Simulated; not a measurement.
Runs of the program on Te2Pd (Merenskyite). The structure is trigonal, space group P-3m1 (No. 164). The conventional cell has a = 4.037 Å, b = 4.037 Å, c = 5.126 Å, α = 90.00°, β = 90.00°, γ = 120.00°. Around Te (site symmetry 3m) lie 3 Pd at 2.66 Å. Around Pd (site symmetry -3m) lie 6 Te at 2.66 Å.

| potentials or basis | cutoff (eV) | basis error allowed | pressure (GPa) | largest force (eV/Å) |
| --- | --- | --- | --- | --- |
| all-electron LAPW, scalar-relativistic | 265 | 0.002 eV/atom | 2.5 | 0.71 |
| all-electron LAPW, inner shells corrected to Dirac's equation | 265 | 0.002 eV/atom | 2.5 | 0.71 |
| all-electron PAW datasets made for the crystal | 240 | - | 2.5 | 0.71 |
| all-electron LAPW, non-relativistic | 265 | 0.002 eV/atom | (a) | 1.09 |

Alike in all rows: task band structure; level PBEsol; no spin polarisation; cell as given; k mesh 8 × 8 × 5; smearing fermi-dirac 0.05 eV.

Estimate the missing entries.

(a) 5.2.

Caveats: the cell's inner coordinates are idealised or old, which leaves forces on the atoms; relativity is left out, which matters for the heavier elements (some runs).

The runs don't all hold the same shells in valence.

Run times: 4 timed runs behind this (PBEsol band structure; inputs of 3 atoms) took 46 to 52 s of wall time each, on 2 threads of Intel Xeon at 2.5 GHz (Skylake/Cascade Lake). Launch command: `dft run input.yaml --threads 2 --pin off --max-ram 8192MiB --backend cpu --events-out ev --progress --plain --runs-dir out`. The hosts were shared, and the program was a development build.
